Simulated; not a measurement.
# BaFeO3 (Pm-3m): further runs

One crystal, BaFeO3, is run at these levels: PBEsol; tasks: single point.

Everything below comes from runs of the program. Logs are shortened: lines on timing, memory, paths and dates and some standing lists are left out, and cuts for length are marked.

## (1) Starting point

It takes space group Pm-3m (No. 221, cubic). Conventional cell: a = 4.020 Å, b = 4.020 Å, c = 4.020 Å, α = 90.00°, β = 90.00°, γ = 90.00°. Ba (site symmetry m-3m) is surrounded by 12 O at 2.84 Å. Around Fe (site symmetry m-3m) lie 6 O at 2.01 Å. O (site symmetry 4/mmm) has 2 Fe at 2.01 Å as nearest neighbours.

## (2) Single point, PBEsol, collinear spin, ferromagnetic start

File input.yaml:

```yaml
crystal:
  lattice:
    - [4.02, 0.0, 0.0]
    - [0.0, 4.02, 0.0]
    - [0.0, 0.0, 4.02]
  atoms:
    - { symbol: Ba, position: [0.0, 0.0, 0.0] }
    - { symbol: Fe, position: [0.5, 0.5, 0.5], spin: 1.5 }
    - { symbol: O, position: [0.5, 0.0, 0.5] }
    - { symbol: O, position: [0.0, 0.5, 0.5] }
    - { symbol: O, position: [0.5, 0.5, 0.0] }
hamiltonian:
  xc: pbesol
  pseudopotentials: { kind: paw }
magnetization:
  spin_polarized: true
  initial_magnetization: 1.5
  spin_locking: { lock_magnetization: hard }
kpoints:
  mp_grid: { grid: [6, 6, 6] }
scf:
  occupations: { method: fermi_dirac, width: 0.05 }
  lower_state_search: "off"
output:
  forces: true
  stress: true
  eigenvalues: true
```

Potentials or basis: built-in PAW.

Command:

```sh
dft run input.yaml --threads 2 --pin off --max-ram 5632MiB --backend cpu --events-out ev --progress --plain --runs-dir out
```

The program printed:

```text
Warning: output.stress: scf.convergence.dr2_threshold = 1e-7 eV (the SCF's general default) is looser than the 5e-10 eV advised for a printed stress (1e-10 eV for each atom of the cell: 5). What an SCF threshold leaves in a stress goes as its square root, and in the free energy as the threshold itself, and one threshold admits the most on a small cell: of the crystals measured, under no hybrid functional and no lock of the moments, on runs that ended without the residual-converged pass, on stresses that held no estimate of that error, the worst erred by over 100 MPa in a component at 1e-7 eV an atom and by under 5 at 1e-10. Set scf.convergence.dr2_threshold to 5e-10 eV or tighter. The threshold is an SCF's pass mark: one that does not reach it within its budget of iterations ends unconverged, or closes short of it on a stop that the run arms, and scf.convergence.dr2_threshold's page says what that costs each kind of run
Warning: RAYON_NUM_THREADS=2 ignored (pool sized by the plan → 2); use --threads N
Engine: dft, x86_64-unknown-linux-gnu
Pseudopotentials: kind: paw
Pseudopotential: Ba, paw, valence charge 10, recommended cutoff 420 eV (normal), Ba.paw
Pseudopotential: Fe, paw, valence charge 16, recommended cutoff 420 eV (normal), Fe.paw
Pseudopotential: O, paw, valence charge 6, recommended cutoff 420 eV (normal), O.paw
Functional definition: PBEsol
  exchange = pbesol_x
  correlation = pbesol_c
Crystal: 5 atoms, lattice volume = 64.965 Å³
Basis set: ecut = 420 eV, 1309 PW (Γ), exchange–correlation on 54×54×54 points (8 copies of the dense FFT grid, shifted against one another)
Bands: 28, of which v1, the nominal top of the filled ones, is band 22 counted from 1 (21 counted from 0)
Symmetry: 48 space group operations
Space group: Pm-3m (ITA 221), of the structure as read, at distance tolerance 4.0e-5 Å
Magnetic group: BNS 221.92 (UNI 1594), of the structure as read, at distance tolerance 4.0e-5 Å
k-points: 20 of 216
Non-local potential: Ba, projectors of the file, l = 0: 3, l = 1: 2, l = 2: 2, l = 3: 2
Non-local potential: Fe, projectors of the file, l = 0: 3, l = 1: 2, l = 2: 3, l = 3: 1
Non-local potential: O, projectors of the file, l = 0: 2, l = 1: 2, l = 2: 1
PAW form: soft (Blöchl's): semilocal exchange-correlation on the pseudo side does not see the compensation charge
PAW frozen core: Ba, regenerated for the run's functional, and the local potential with it (the file was generated under x = pbe(κ = 0.804, μ = 0.2195149727645171), c = pbe(β = 0.06672455060314922))
PAW frozen core: Fe, regenerated for the run's functional, and the local potential with it (the file was generated under x = pbe(κ = 0.804, μ = 0.2195149727645171), c = pbe(β = 0.06672455060314922))
PAW frozen core: O, regenerated for the run's functional, and the local potential with it (the file was generated under x = pbe(κ = 0.804, μ = 0.2195149727645171), c = pbe(β = 0.06672455060314922))
PAW one-centre angular grid: Ba, 194 points (default); XC on 64 Gauss nodes
PAW one-centre angular grid: Fe, 590 points (default); XC on 64 Gauss nodes
PAW one-centre angular grid: O, 110 points (default); XC on 64 Gauss nodes
Initial density: superposition of atomic densities (chi_scale 0.1, normalization cell, long waves kept (reshape's long-wave potential 0.00 eV rms))
Starting moments: Σ|m| = 1.5 μB on 1 of 5 sites
Initial wavefunctions: pseudopotential atomic-orbital guess
Functional: x = pbesol(κ = 0.804, μ = 0.12345679012345678), c = pbesol(β = 0.046)
SCF iter   1: F=—  HF=-11997.158100 eV  |F-HF|=—  |Δ(HF+E_count)|=         —  Δρ=9.15e-2 (↑9.15e-2 ↓8.25e-2)  dr2=1.81e1  dr2_m=3.76e-2  M=1.500 μB ∫|m|=1.643 μB  β_m=0.30  ethr=3.10e-3  ⟨swp⟩=8.5  Hψ=5782  notcnv=0
preconditioner: auto → Kerker (q_TF=auto, 2.557 Å⁻¹)  [metal: Δε(μ)=0.013 eV  Ē_g=11.234 eV  σ=0.050 eV  W_gap=0.06  n_scr=18 (ndim 8)  ℏωp=27.6 eV  f_vac=0.000  D(μ)=8.37/eV (n_scr^D=122)]
spin=Collinear: Kerker preconditioning applied to the charge; magnetization (m = ρ↑ − ρ↓) channel mixes plain (no charge-response kernel on spin).
SCF iter   2: F=—  HF=-11997.018128 eV  |F-HF|=—  |Δ(HF+E_count)|=   1.40e-1  Δρ=7.97e-2 (↑7.97e-2 ↓7.42e-2)  dr2=1.36e1  dr2_m=4.54e-2  M=1.500 μB ∫|m|=1.603 μB  β_m=0.24  ethr=3.10e-3  ⟨swp⟩=3.4  Hψ=2731  notcnv=0  defer=11
SCF iter   3: F=—  HF=-11995.736014 eV  |F-HF|=—  |Δ(HF+E_count)|=    1.28e0  Δρ=3.31e-2 (↑3.27e-2 ↓3.31e-2)  dr2=2.65e0  dr2_m=2.12e-2  M=1.500 μB ∫|m|=1.643 μB  β_m=0.24  ethr=3.10e-3  ⟨swp⟩=2.9  Hψ=2554  notcnv=0  defer=9
SCF iter   4: F=—  HF=-11995.608854 eV  |F-HF|=—  |Δ(HF+E_count)|=   1.27e-1  Δρ=2.61e-2 (↑2.61e-2 ↓2.02e-2)  dr2=1.37e0  dr2_m=1.41e-2  M=1.500 μB ∫|m|=1.677 μB  β_m=0.63  ethr=3.10e-3  ⟨swp⟩=2.3  Hψ=1690  notcnv=0  defer=9
SCF iter   5: F=—  HF=-11995.383397 eV  |F-HF|=—  |Δ(HF+E_count)|=   2.25e-1  Δρ=8.55e-3 (↑8.55e-3 ↓7.00e-3)  dr2=2.03e-1  dr2_m=1.43e-3  M=1.500 μB ∫|m|=1.709 μB  β_m=0.67  ethr=3.10e-3  ⟨swp⟩=3.6  Hψ=1936  notcnv=0  defer=8
SCF iter   6: F=—  HF=-11995.332736 eV  |F-HF|=—  |Δ(HF+E_count)|=   5.07e-2  Δρ=4.91e-3 (↑4.91e-3 ↓4.90e-3)  dr2=6.28e-2  dr2_m=5.85e-6  M=1.500 μB ∫|m|=1.730 μB  β_m=0.84  ethr=4.61e-4  ⟨swp⟩=3.5  Hψ=2303  notcnv=0  defer=8
SCF iter   7: F=—  HF=-11995.323826 eV  |F-HF|=—  |Δ(HF+E_count)|=   8.91e-3  Δρ=8.70e-4 (↑8.70e-4 ↓4.35e-4)  dr2=1.42e-3  dr2_m=1.10e-4  M=1.500 μB ∫|m|=1.724 μB  β_m=0.92  ethr=1.43e-4  ⟨swp⟩=2.9  Hψ=1899  notcnv=0  defer=8
SCF iter   8: F=—  HF=-11995.323664 eV  |F-HF|=—  |Δ(HF+E_count)|=   1.62e-4  Δρ=1.08e-3 (↑1.08e-3 ↓4.97e-4)  dr2=1.79e-3  dr2_m=5.38e-5  M=1.500 μB ∫|m|=1.720 μB  β_m=0.92  ethr=3.24e-6  ⟨swp⟩=2.3  Hψ=1747  notcnv=0  defer=8
SCF iter   9: F=—  HF=-11995.323549 eV  |F-HF|=—  |Δ(HF+E_count)|=   1.15e-4  Δρ=4.91e-4 (↑4.91e-4 ↓2.23e-4)  dr2=3.29e-4  dr2_m=1.20e-5  M=1.500 μB ∫|m|=1.718 μB  β_m=0.94  ethr=3.24e-6  ⟨swp⟩=1.1  Hψ=1117  notcnv=0  defer=8
SCF iter  10: F=—  HF=-11995.323520 eV  |F-HF|=—  |Δ(HF+E_count)|=   2.81e-5  Δρ=8.81e-5 (↑2.53e-5 ↓8.81e-5)  dr2=4.42e-6  dr2_m=1.28e-6  M=1.500 μB ∫|m|=1.717 μB  β_m=0.94  ethr=7.47e-7  ⟨swp⟩=1.7  Hψ=1393  notcnv=0  defer=8
SCF iter  11: F=—  HF=-11995.323522 eV  |F-HF|=—  |Δ(HF+E_count)|=   2.00e-6  Δρ=2.19e-5 (↑1.61e-5 ↓2.19e-5)  dr2=6.47e-8  dr2_m=2.01e-7  M=1.500 μB ∫|m|=1.716 μB  β_m=0.97  ethr=2.27e-10  ⟨swp⟩=8.0  Hψ=6565  notcnv=0
SCF iter  12: F=—  HF=-11995.323523 eV  |F-HF|=—  |Δ(HF+E_count)|=   2.65e-7  Δρ=1.19e-5 (↑1.19e-5 ↓6.93e-6)  dr2=1.80e-7  dr2_m=8.17e-9  M=1.500 μB ∫|m|=1.716 μB  β_m=0.98  ethr=1.47e-10  ⟨swp⟩=4.9  Hψ=4499  notcnv=0
SCF iter  13: F=-11995.323523 eV  HF=-11995.323523 eV  |F-HF|=6.91e-8  |Δ(HF+E_count)|=   6.09e-9  Δρ=5.45e-6 (↑5.21e-6 ↓5.45e-6)  dr2=7.60e-8  dr2_m=1.71e-10  M=1.500 μB ∫|m|=1.716 μB  ethr=1.47e-10  ⟨swp⟩=2.7  Hψ=3815  notcnv=0
SCF 1 converged in 13 iterations: F = -11995.323523 eV  dr2 = 7.60e-8
SCF converged after 13 iterations
Stability checked in part: among states of this total moment the steps that led to this state did not find it unstable. No probe was made; neither looks for a lower state of another moment (fixed_total_moment; see scf.lower_state_search)
Magnetization: 1.5000 μB (22.7500 up, 21.2500 down)
Absolute magnetization: 1.7256 μB (∫|ρ↑−ρ↓|, with the PAW one-centre terms)
Spin contamination: 0.0868 ħ² per cell (⟨S²⟩ above its minimum at these occupations)
Per-site moments (μB) at R_I (Å): [(-0.0005199769596104172, 1.1725598199025924), (1.4031522455963474, 0.8291249999999999), (-0.00590762516034734, 0.8291249999999999), (-0.0059076251603469914, 0.8291249999999999), (-0.0059076251603472196, 0.8291249999999999)]
Free energy (F): -11995.323523 eV
Harris-Foulkes:  -11995.323523 eV  (|F-HF|=6.91e-8)
Internal energy: -11995.253067 eV  (E = F + TS)
E sigma→0 (E₀):  -11995.288295 eV
Entropy (-TS):   -0.070456 eV (-14.091 meV/atom)
Fermi energy:    10.047174 (↑ 9.638895, ↓ 10.455452) eV
--- Per-component energies (eV) ---
  E_band       = -324.712445
  E_kinetic    = 1028.823951
  E_local      = -4225.358889  (includes V_loc(G=0)·N_el)
  E_nonlocal   = 421.163650
  E_hartree    = 1722.995953
  E_xc         = -499.979770
  E_vxc        = -564.149990  (∫ρ·V_xc dr)
  E_paw        = -6925.969101  (= ΣΔE_a)
  E_vpaw       = -431.175357  (= ΣTr[D̂ρ^β])
  E_aug_tail   = 0.007656  (compensation charges beyond the density's cutoff)
  E_ewald      = -3517.373015
  E_core_change = 0.436499  (= ΣΔE_core)
  E_smearing   = -0.070456  (= −TS)
  E_closure    = -0.000000  (closes the sum)
  Σ components = -11995.323523   (vs F -11995.323523, Δ=0.00e0)
--- Forces (eV/Å), atoms counted from 1 ---
  atom   1  Ba    -0.00000000     0.00000000    -0.00000000
  atom   2  Fe     0.00000000    -0.00000000    -0.00000000
  atom   3  O     -0.00000000    -0.00000000    -0.00000000
  atom   4  O      0.00000000    -0.00000000     0.00000000
  atom   5  O      0.00000000    -0.00000000    -0.00000000
  max |Σ_I F_I| component: 1.13e-28 eV/Å
--- Stress (GPa, compression-positive) ---
      -17.035675       0.000000       0.000000
        0.000000     -17.035675       0.000000
        0.000000       0.000000     -17.035675
  P = ⅓ Tr σ = -17.0357 GPa (-170.357 kbar)
--- Band table (eV; the first three rows and the last of 40) ---
  k-point 0 ↑: bands = ["-78.3174", "-44.4505", "-44.4505", "-44.4505", "-15.0407", "-7.5786", "-6.5620", "-6.5620", "-0.2269", "-0.2269", "-0.2269", "6.4118", "6.4118", "6.4118", "7.8516", "7.8516", "7.8516", "8.3521", "8.3521", "8.3521", "8.8228", "8.8228", "9.2536", "9.2536", "9.2536", "14.6900", "14.6900", "16.1307"]
  k-point 1 ↑: bands = ["-78.3174", "-44.4508", "-44.4505", "-44.4505", "-15.0132", "-7.5844", "-6.6191", "-6.5542", "-0.1787", "-0.1787", "-0.1217", "5.8556", "6.3558", "6.3558", "7.4278", "7.4278", "7.8577", "8.1517", "8.3576", "8.6208", "8.6208", "8.8238", "9.3097", "9.3097", "9.8791", "15.1425", "15.1892", "16.7697"]
  k-point 2 ↑: bands = ["-78.3174", "-44.4513", "-44.4504", "-44.4504", "-14.9569", "-7.6357", "-6.6824", "-6.5387", "-0.0776", "-0.0776", "0.0805", "5.0368", "6.1984", "6.1984", "7.0072", "7.0072", "7.7534", "7.7996", "7.8700", "8.6291", "8.6291", "8.8249", "9.5887", "9.5887", "10.5671", "16.0859", "16.3570", "17.9124"]
  k-point 19 ↓: bands = ["-76.5884", "-42.7640", "-42.7640", "-42.7640", "-14.7815", "-6.7531", "-6.7531", "-6.7531", "-0.8800", "-0.8800", "-0.8800", "3.8378", "5.4713", "5.4713", "7.0325", "7.0325", "7.0325", "9.4365", "9.4365", "9.4365", "11.0777", "11.0777", "11.0777", "13.5531", "13.5531", "16.2598", "16.2598", "16.2598"]
```

Run time: 1.3 s. Hardware: 2 threads of AMD EPYC 9R45 (Zen 5), shared host; peak memory 0.44 GiB.

What came out:

```yaml
Free_energy: -11995.3235 eV
Pressure: -17.0 GPa
Net_moment: 1.50 μB per cell
Absolute_moment: 1.73 μB per cell
Site_moments: Ba -0.00; Fe +1.40; O -0.01 μB
```

Caveat: the pressure holds a Pulay correction of +0.6 GPa for the finite cutoff; the total moment is fixed, so each spin has its own Fermi level; a cell with one magnetic atom can't hold antiferromagnetic order, which such compounds often take; the PAW data sets come from PBE, with cores solved anew for the run's functional, which leaves a small shift of forces and pressure; the thresholds are loose for stress.

(Continued in part 2 of 2.)
